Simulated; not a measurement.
Below is a relaxed structure of B₂Ru. The cell was found from a structure generator's guess, not taken from experiment.

All numbers below come from an electronic-structure code, DFT PBE, scalar-relativistic, plane waves, PAW. Cutoff 420 eV, Γ-centred mesh, Gaussian smearing, no spin polarisation.

```xyz
3
Lattice="2.8135 0.0000 0.0000 0.0000 2.8135 0.0000 0.0000 0.0000 3.4595" Properties=species:S:1:pos:R:3 pbc="T T T"
B     1.4068    0.0000    0.0000
B     0.0000    1.4068    0.0000
Ru    0.0000    0.0000    1.7298
```

Formation energies are uncorrected and refer to the elements' standard structures at the same level.

(1) Find its symmetry and describe it.

(2) How far does it lie from the elements in energy?

(3) Is it a metal?

Answers

(1) P4/mmm (No. 123). Conventional cell: a = 2.814 Å, c = 3.460 Å. B is surrounded by 4 B at 1.99 Å and 4 Ru at 2.23 Å; Ru is surrounded by 8 B at 2.23 Å.

(2) +0.25 eV/atom. A positive value: parting into the elements would lower its energy.

(3) Yes, bands cross the Fermi level on the 16×16×14 mesh.

The last run used a 16×16×14 mesh (in the run's order of axes) for its 3-atom cell and Gaussian smearing of 0.10 eV. A structure relaxed within its symmetry needn't be a true minimum. Another cell of B2Ru relaxed alike, in Pmmn (a cell as deposited in COD), lies 0.54 eV/atom lower, so this cell isn't the stable form at this level.

Wall times, where recorded: PBE single point (2 runs, 3 atoms), 3.4 to 11 s each; PBE cell relaxation (4 runs, 3 to 6 atoms), 13 s to 2.7 min each. They ran on one thread of Intel Xeon at 2.5 GHz (Skylake/Cascade Lake). The times give a sense of scale, and aren't a controlled comparison. The hosts were shared, so the times are rough. The program was a development build.
